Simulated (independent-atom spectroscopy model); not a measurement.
Simulated characterisation of LuNi₂

Density 10.93 g/cm³ (from a cell in the Crystallography Open Database); formula mass 292 g/mol; mass fractions Lu 59.9 %, Ni 40.1 %.

**Electron-excited X-ray lines.** Simulated for a thin foil from relativistic binary-encounter-Bethe cross sections with tabulated yields, Coster-Kronig feeding and branching; no absorption or detector response. Only a fixed set of main lines is modelled (Kα, Kβ; from Sc Lℓ, Lη, Lα, Lβ1-4,6,15, Lγ1-3; from Gd Mα and Mβ, which are rough), and Siegbahn partners within 80 eV are merged at their weighted mean. Lines under 0.5 % are left out.

Conditions: 300 keV beam, spectrum up to 20 keV.

Peaks as energy (keV) (assignment, relative intensity): 0.743 (Ni Lℓ, 6.6), 0.760 (Ni Lη, 1.7), 0.851 (Ni Lα1,2, 88.3), 0.868 (Ni Lβ1, 24.3), 0.940 (Ni Lβ3,4, 4.7), 1.582 (Lu Mα1,2, 84.7), 1.633 (Lu Mβ, 23.5), 6.753 (Lu Lℓ, 2.2), 7.472 (Ni Kα1,2, 100.0), 7.650 (Lu Lα1,2, 49.8), 7.857 (Lu Lη, 0.58), 8.265 (Ni Kβ1,3, 13.6), 8.607 (Lu Lβ4, 4.2), 8.709 (Lu Lβ1, 21.6), 8.738 (Lu Lβ6, 0.53), 8.847 (Lu Lβ3, 5.5), 9.048 (Lu Lβ2,15, 8.6), 10.144 (Lu Lγ1, 3.9), 10.490 (Lu Lγ2,3, 2.4).

**Electron mean free paths.** Computed with TPP-2M (inelastic) and free-atom Dirac partial waves (elastic, transport); the effective attenuation length for overlayers is L = λ(1 − 0.738 ω) with albedo ω = λ/(λ + λ_tr). The TPP-2M gap parameter is set to 0, which shortens the paths if the solid is an insulator. Both formulas are extrapolated above 2 keV.

TPP-2M valence count per formula unit: 29; free-electron plasmon energy 30.0 eV.

```
energy (eV)  inelastic λ (nm)  elastic (nm)  transport (nm)  albedo  attenuation length (nm)
        100             0.415         0.240           0.860   0.326                    0.315
        148             0.460         0.281           0.966   0.322                    0.350
        200             0.522         0.316            1.06   0.331                    0.394
        520             0.914         0.517            1.84   0.332                    0.690
        700              1.12         0.603            2.37   0.321                    0.856
       1000              1.45         0.726            3.40   0.299                     1.13
       2000              2.46          1.06            7.70   0.242                     2.02
       8000              7.59          2.43            53.4   0.124                     6.89
```

**X-ray fluorescence.** Simulated primary fluorescence of a thick homogeneous sample (Sherman equation, xraylib cascade cross sections); no secondary enhancement or detector response. Only a fixed set of main lines is modelled (Kα, Kβ; from Sc Lℓ, Lη, Lα, Lβ1-4,6,15, Lγ1-3; from Gd Mα and Mβ, which are rough), and Siegbahn partners within 80 eV are merged at their weighted mean. Lines under 1 keV or 0.3 % are left out.

Conditions: 59.54 keV photons, incidence 45°, take-off 45° from the surface.

| energy (keV) | assignment | relative intensity | depth (μm) |
| --- | --- | --- | --- |
| 1.582 | Lu Mα1,2 | 0.82 | 0.29 |
| 6.753 | Lu Lℓ | 2.2 | 3.7 |
| 7.472 | Ni Kα1,2 | 100.0 | 4.8 |
| 7.650 | Lu Lα1,2 | 68.6 | 5.1 |
| 7.857 | Lu Lη | 1.3 | 5.5 |
| 8.265 | Ni Kβ1,3 | 17.5 | 6.2 |
| 8.607 | Lu Lβ4 | 11.5 | 3.2 |
| 8.709 | Lu Lβ1 | 30.2 | 3.3 |
| 8.738 | Lu Lβ6 | 0.48 | 3.4 |
| 8.847 | Lu Lβ3 | 16.1 | 3.5 |
| 9.048 | Lu Lβ2,15 | 8.4 | 3.7 |
| 10.144 | Lu Lγ1 | 5.0 | 3.1 |
| 10.490 | Lu Lγ2,3 | 5.6 | 2.7 |

The depth is the 1/e sampling depth of each line in this geometry.

**Photoelectron survey.** Simulated without chemical shifts from Dirac-Slater cross sections, dipole angular factors and TPP-2M paths; analyser transmission is flat. The TPP-2M gap parameter is set to 0, which shortens the paths if the solid is an insulator. At this photon energy non-dipole terms are ignored and TPP-2M is extrapolated. Listed are full shells bound by more than 14 eV, with kinetic energy above 150 eV and area above 1 % of the strongest (a doublet is listed only if both partners pass the cuts on binding and kinetic energy, and then whole if its stronger partner passes 1 %); Auger lines and the 2s levels of N, O and F are left out, and shallow levels are bands in real solids.

Conditions: photon energy 2984.3 eV, 90° between source and analyser.

```tsv
binding energy (eV)	assignment	relative intensity
26.7	Lu 5p3/2	3.3
33.6	Lu 5p1/2	1.7
57.3	Lu 5s	1.8
66.2	Ni 3p3/2	7.3
68.0	Ni 3p1/2	3.8
110.8	Ni 3s	8.0
196.3	Lu 4d5/2	26.8
206.1	Lu 4d3/2	19.4
359.2	Lu 4p3/2	23.0
412.4	Lu 4p1/2	11.2
506.8	Lu 4s	9.3
852.7	Ni 2p3/2	50.1
870.0	Ni 2p1/2	26.2
1008.6	Ni 2s	39.2
1589.0	Lu 3d5/2	100.0
1639.0	Lu 3d3/2	68.9
2024.0	Lu 3p3/2	42.9
2264.0	Lu 3p1/2	15.5
2491.0	Lu 3s	9.1
```
